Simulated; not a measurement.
CuO:

```xyz
6
Lattice="4.1609 0.0000 0.0000 0.0000 4.1609 0.0000 0.0000 0.0000 3.8876" Properties=species:S:1:pos:R:3 pbc="T T T"
Cu    2.0805    0.0000    1.9438
Cu    0.0000    2.0805    1.9438
Cu    0.0000    0.0000    0.0000
O     0.0000    0.0000    1.9438
O     2.0805    0.0000    0.0000
O     0.0000    2.0805    0.0000
```

Measurements of this composition are mostly on another form, of space group No. 15.

Base run:

| Property | Result |
| --- | --- |
| Program | unnamed code |
| Functional | PBE |
| Potentials or basis | built-in PAW |
| Cutoff | 600 eV |
| Density cutoff | 2400 eV |
| k mesh | 7 × 7 × 7 |
| Occupations | fermi-dirac, width 0.05 eV |
| Spin | no spin polarisation |

Its results: band gap on the k mesh none (metal or under the smearing width); pressure 1.8 GPa.

**Question.** The run is repeated on the same cell with these changes: cutoff from 600 eV to 420 eV (not typed: the program's choice for these potentials); hubbard terms from none to Cu d U = 5.3 eV; hubbard projectors from none to ortho-atomic (the default). What comes out?

**Answer.** Band gap on the k mesh none (metal or under the smearing width); pressure 4.9 GPa.

Caveats: an odd number of electrons without spin polarisation forces a metal; a magnetic or distorted state may lie lower; the run has no spin polarisation; semilocal functionals often make such compounds metallic where correlation or magnetic order opens a gap, which also shifts bond lengths (some runs); U without spin polarisation on a metal has little footing (some runs).

Wall time of the runs with 6 atoms in the input: PBE single point, 6.4 s; PBE+U band structure, 16 s. They ran on 2 threads of AMD EPYC 7R13 (Zen 3). Launch command: `dft run input.yaml --threads 2 --pin off --max-ram 5632MiB --backend cpu --events-out ev --progress --plain --runs-dir out`. This isn't a like-for-like benchmark. The hosts were shared with other jobs. The program was a development build.
